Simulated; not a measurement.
# MgO2 under changes of volume

One of the cells (9.382 Å³/atom); the others are scaled copies at fixed shape and fractional positions:

```
Mg O
1.0
     4.82861    0.00000    0.00000
     0.00000    4.82861    0.00000
     0.00000    0.00000    4.82861
Mg O
4 8
Cartesian
  0.0000 0.0000 0.0000
  2.4143 0.0000 2.4143
  2.4143 2.4143 0.0000
  0.0000 2.4143 2.4143
  2.8461 4.3968 0.4318
  4.3968 0.4318 2.8461
  0.4318 2.8461 4.3968
  1.9825 1.9825 1.9825
  2.8461 2.8461 2.8461
  4.3968 1.9825 0.4318
  0.4318 4.3968 1.9825
  1.9825 0.4318 4.3968
```

The cell is a database's computed one.

| Property | Result |
| --- | --- |
| Program | unnamed code |
| Functional | PBE |
| Potentials or basis | all-electron LAPW, scalar-relativistic |
| Cutoff | 597 eV (chosen from the basis error) |
| Basis error allowed | 0.001 eV/atom |
| k mesh | 6 × 6 × 6 |
| Occupations | fermi-dirac, width 0.05 eV |
| Spin | no spin polarisation |

| volume (Å³/atom) | energy over the lowest point (meV/atom) | pressure (GPa) | gap on the mesh (eV) | largest force (eV/Å) |
| --- | --- | --- | --- | --- |
| 8.819 | ? | ? | ? | ? |
| 9.007 | 27.25 | 12.7 | 4.22 | 0.187 |
| 9.194 | 14.58 | 9.0 | 4.10 | 0.047 |
| 9.382 | 6.08 | 5.6 | 3.98 | 0.084 |
| 9.569 | 1.33 | 2.5 | 3.87 | 0.207 |
| 9.757 | 0.00 | -0.2 | 3.76 | 0.322 |
| 9.945 | 1.75 | -2.7 | 3.66 | 0.429 |

Q: What does the run at 8.819 Å³/atom give?

A: Energy over the lowest point 44.51 meV/atom; pressure 16.8 GPa; gap on the mesh 4.35 eV; largest force 0.338 eV/Å.

Worked out: A Birch-Murnaghan fit of order 3 (a polynomial in V^(-2/3)) to the other rows has its minimum at 9.74 Å³/atom with B0 = V·E''(V) = 137 GPa and B' = 4.3 at fixed shape and positions, which overstates the stiffness. It gives 44.62 meV/atom at 8.819 Å³/atom, against the run's 44.51, and -dE/dV = 16.9 GPa, against 16.8. A straight line through the other rows of the gap, of slope -5.67 eV per unit of ln V, extrapolates to 4.34 eV, against the run's 4.35.

Energies are extrapolated to zero smearing.

A mesh can miss the band edges.

Run times: 7 timed runs behind this (PBE single point; inputs of 12 atoms) took 18 to 19 s of wall time each (median 19 s), on 8 threads of Arm Neoverse V2. Launch command: `dft run input.yaml --threads 8 --pin off --max-ram 20480MiB --backend cpu --events-out ev --progress --plain --runs-dir out`. The hosts were shared with other jobs. The program was a development build.
